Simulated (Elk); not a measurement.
N K-edge absorption of ErN

```
CELL_PARAMETERS angstrom
0.00000 2.40880 2.40880
2.40880 0.00000 2.40880
2.40880 2.40880 0.00000
ATOMIC_POSITIONS crystal
Er 0.00000 0.00000 0.00000
N 0.50000 0.50000 0.50000
```

Atom numbers follow the list: Er1, N2.

The cell is the one relaxed in the Materials Project (mp-19830), not relaxed further here; entries there can be hypothetical.

Where the f shell is localised, expect the real compound to differ from this run without U.

Runs of this kind can end on a higher state of the open shell or of the magnetic order, so this needn't be the ground state of the method.

Spin–orbit coupling is left out, though it moves levels of the heavy atoms by tenths of an eV or more.

All numbers below come from DFT, PBE, all-electron APW+lo, Dirac cores, scalar-relativistic bands in Elk 11.2.3 with local patches.

Settings: a Γ-centred 10×10×10 k mesh, Fermi–Dirac smearing of 0.272 eV, R·Kmax = 8 on the mean sphere radius, lmax = 10, spin-polarised from start moments Er1 up, ending with a cell moment of 2.88 μB; no run of a second program bears this one out, and levels, gaps and moments can depend on Elk's basis and start.

The N 1s shell is put among the bands by a local orbital, and Im ε is summed over dipole transitions between independent particles: no core hole and no many-body shifts, Lorentzian width 0.27 eV, then smoothed by a Gaussian of σ = 0.45 eV. The mean is that of the xx, yy and zz components. Energies count from the threshold (the core level to the lowest empty state), 375 eV on the Kohn–Sham scale; measured edges lie higher. Heights depend on the basis, and the smearing of the occupations adds weight just under the threshold. Peak positions grow less certain, by 1 to 2 eV, past some 12 eV over an onset, and fine ripples come from the finite k mesh.

Intensity scaled to 100 at the maximum of the mean:

```
E − threshold (eV)  mean
              -1.4     5
              -0.6    12
               0.2    23
               1.0    20
               1.8    17
               2.6    22
               3.4    29
               4.2    38
               5.0    48
               5.8    64
               6.6    78
               7.4    68
               8.1    54
               8.9    48
               9.7    51
              10.5    75
              11.3   100
              12.1    85
              12.9    68
              13.7    45
              14.5    27
              15.3    24
              16.1    27
              16.9    32
              17.7    31
```

**Question.** List the distinct peaks of the mean spectrum (prominence of 5 units or more within this range), on the full energy grid.

**Answer.** 0.5 eV (24), 6.7 eV (79), 11.3 eV (100).

Timing: the Elk run behind this (2 atoms in its input) took 5.6 min on one thread (processor not recorded).
